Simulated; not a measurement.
Clean, relaxed (010) surface of Ge₂Pt, space group Pnnm (No. 58) (top face towards +c; atoms held fixed, by place in the list: 1, 2, 3, 4, 5, 6):

```yaml
crystal:
  lattice:
    - [2.99810, 0.00000, 0.00000]
    - [0.00000, 5.82482, 0.00000]
    - [0.00000, 0.00000, 28.01111]
  atoms:
    - { symbol: Ge, position: [0.00000, 0.16929, 0.30345] }
    - { symbol: Pt, position: [0.50000, 0.50000, 0.33204] }
    - { symbol: Ge, position: [0.00000, 0.83071, 0.36063] }
    - { symbol: Ge, position: [0.50000, 0.33071, 0.41542] }
    - { symbol: Pt, position: [0.00000, 0.00000, 0.44401] }
    - { symbol: Ge, position: [0.50000, 0.66929, 0.47260] }
    - { symbol: Ge, position: [0.00000, 0.16901, 0.52732] }
    - { symbol: Pt, position: [0.50000, 0.49687, 0.55573] }
    - { symbol: Ge, position: [0.00000, 0.82598, 0.58328] }
    - { symbol: Ge, position: [0.50000, 0.33253, 0.63990] }
    - { symbol: Pt, position: [0.00000, 0.99952, 0.66380] }
    - { symbol: Ge, position: [0.50000, 0.68379, 0.69353] }
```

All numbers below come from an electronic-structure code, DFT PBE, scalar-relativistic, plane waves, PAW. Cutoff 420 eV; k points 10×5×1 on the computed 12-atom cell (Γ-centred); Gaussian smearing, width 0.10 eV; no spin polarisation. The cell repeats along c with a dipole correction in the vacuum.

CO is adsorbed on the top face, one adsorbate per 17.5 Å², and relaxed from 2 starting sites (fractions of a and b). E_ads counts from the clean slab and the free adsorbate (spin-polarised where it has unpaired electrons); negative means bound. Heights count from the highest slab atom after relaxation. Δφ is the top face's. Δp counts per cell along +c. Bonded neighbours lie within 1.25 times the sum of covalent radii (1.35 for H) and, on that scale, within 12 % of the closest. With the adsorbate the cell is lengthened along c to keep the vacuum.

| start | ends at | E_ads (eV) | height (Å) | shortest contact | Δφ (eV) | Δp (e·Å) | whole? |
| --- | --- | --- | --- | --- | --- | --- | --- |
| top (Ge) at (0.50, 0.68) | (0.50, 0.60), 1 bonded neighbour (Ge) (a bond forms, but at a cost in energy, part of which can come from the missing spin polarisation of this run) | 0.03 | 1.95 | C–Ge 1.99 Å | +0.02 | -0.004 | yes |
| hollow (Ge-Pt-Pt) at (0.50, 0.89) | (0.50, 0.60), 1 bonded neighbour (Ge) (a bond forms, but at a cost in energy, part of which can come from the missing spin polarisation of this run) | 0.03 | 1.95 | C–Ge 1.99 Å | +0.02 | -0.004 | yes |

It doesn't bind at this level of theory (ends above -0.1 eV count as unbound; no dispersion correction). Neighbouring adsorbates stand only 3.0 Å apart, and their interaction, mostly repulsion this close, counts into E_ads, so a lone one may still bind weakly.

Each end is the local minimum or symmetric point that its start leads to.

Wall times, where recorded: PBE cell relaxation (6 atoms), 78 s on one thread; PBE relaxation (4 runs, 2 to 14 atoms), 27 s to 26 min each on 1 to 2 threads. They ran on various AMD EPYC and Arm Neoverse processors (where recorded). Launch command of the longest: `dft run input.yaml --threads 2 --pin off --max-ram 5120MiB --backend cpu --events-out ev --progress --plain --runs-dir out`. Each time covers all that its run computed. Some hosts were shared, and the program was a development build.
